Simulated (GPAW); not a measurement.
Input of a GPAW 26.7.0 run:

The input run.py:

```python
from ase.dft.bandgap import bandgap
from ase.io import read, write
from ase.units import GPa
from gpaw import GPAW, PW

atoms = read('BaC2.xyz')

calc = GPAW(mode=PW(800),
            xc='PBE',
            kpts={'size': (9, 9, 9), 'gamma': True},
            occupations={'name': 'methfessel-paxton', 'order': 0, 'width': 0.05},
            nbands=19,
            convergence={'density': 1e-05, 'energy': 1e-05},
            maxiter=150,
            txt='gpaw.txt')
atoms.calc = calc
energy = atoms.get_potential_energy()
forces = atoms.get_forces()
stress = atoms.get_stress()
calc.write('gs.gpw')
write('result.traj', atoms)
print(f'Energy: {energy:.6f} eV')
print('Forces (eV/A):')
print(forces.round(4))
print('Stress (GPa):', (stress / GPa).round(3))
print('Fermi level:', round(calc.get_fermi_level(), 4), 'eV')
print(f'Gap: {bandgap(calc)[0]:.4f} eV, direct: {bandgap(calc, direct=True)[0]:.4f} eV')
```

BaC2.xyz

```xyz
3
Lattice="-2.2035210000 2.2035210000 3.6344930000 2.2035210000 -2.2035210000 3.6344930000 2.2035210000 2.2035210000 -3.6344930000" Properties=species:S:1:pos:R:3 pbc="T T T"
Ba     0.0000000000      0.0000000000      0.0000000000
C      0.0000000000      0.0000000000      3.0020330661
C      0.0000000000      0.0000000000      4.2669529339
```

Potentials or basis: GPAW PAW data sets (gpaw-data 1.2.1), pw.

The run is started by

```console
$ OMP_NUM_THREADS=1 python run.py
```

(1) What does it give for the band gap on the k mesh?

(2) What does it give for the largest force?

(3) Predict the pressure.

## Answers

(1) 1.67 eV, indirect (least direct gap 2.38 eV).

(2) 0.055 eV/Å.

(3) -0.3 GPa.

Caveat: spin-orbit coupling is left out, which moves the levels of the heavy elements; an odd mesh through Γ misses points on the zone boundary, where band edges often lie.

The PBE single point behind this (3 atoms in its input) took 81 s on one thread of Arm Neoverse V1. The host was shared with other jobs, which can slow a run.
